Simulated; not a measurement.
The system is Ca3PbO.

```xyz
5
Lattice="4.8470 0.0000 0.0000 0.0000 4.8470 0.0000 0.0000 0.0000 4.8470" Properties=species:S:1:pos:R:3 pbc="T T T"
Pb    0.0000    0.0000    0.0000
Ca    2.4235    2.4235    0.0000
Ca    2.4235    0.0000    2.4235
Ca    0.0000    2.4235    2.4235
O     2.4235    2.4235    2.4235
```

- Program: an electronic-structure code
- Task: single point
- Functional: PBEsol
- Potentials or basis: built-in PAW
- Cutoff: 420 eV (not typed: the program's choice for these potentials)
- k mesh: 6 × 6 × 6
- Occupations: fermi-dirac, width 0.05 eV
- Spin: no spin polarisation

On this cell: pressure -1.6 GPa; largest force zero by symmetry; band gap on the k mesh none (metal or under the smearing width).

The same run follows on a disturbed copy (atoms moved at random, drawn with an rms of 0.05 Å):

```xyz
5
Lattice="4.8470 0.0000 0.0000 0.0000 4.8470 0.0000 0.0000 0.0000 4.8470" Properties=species:S:1:pos:R:3 pbc="T T T"
Pb    0.0114   -0.0401   -0.0262
Ca    2.4659    2.4160   -0.0229
Ca    2.3962   -0.0119    2.3918
Ca    0.0131    2.4416    2.4576
O     2.3780    2.4075    2.4192
```

Problem. What changes?

Solution. The energy (extrapolated to zero smearing) moves by +3.8 meV/atom; pressure -1.5 GPa; largest force 0.240 eV/Å; band gap on the k mesh none (metal or under the smearing width).

Forces in eV/Å, atoms in the order of the input:
```
Pb  -0.055  0.103  0.063
Ca  -0.162 -0.056  0.114
Ca   0.062  0.062  0.025
Ca  -0.055 -0.140 -0.187
O    0.209  0.032 -0.015
```

Caveats: the PAW data sets come from PBE, with cores solved anew for the run's functional, which leaves a small shift of forces and pressure.

Cost: of two timed runs behind this (PBEsol single point; inputs of 5 atoms), the shorter needed 2.9 s of wall time and the longer 23 s, on one thread of Intel Xeon at 2.3 GHz. Launch command: `dft run input.yaml --threads 1 --pin off --max-ram 3584MiB --backend cpu --events-out ev --progress --plain --runs-dir out`. The hosts were shared with other jobs. The program was a development build.
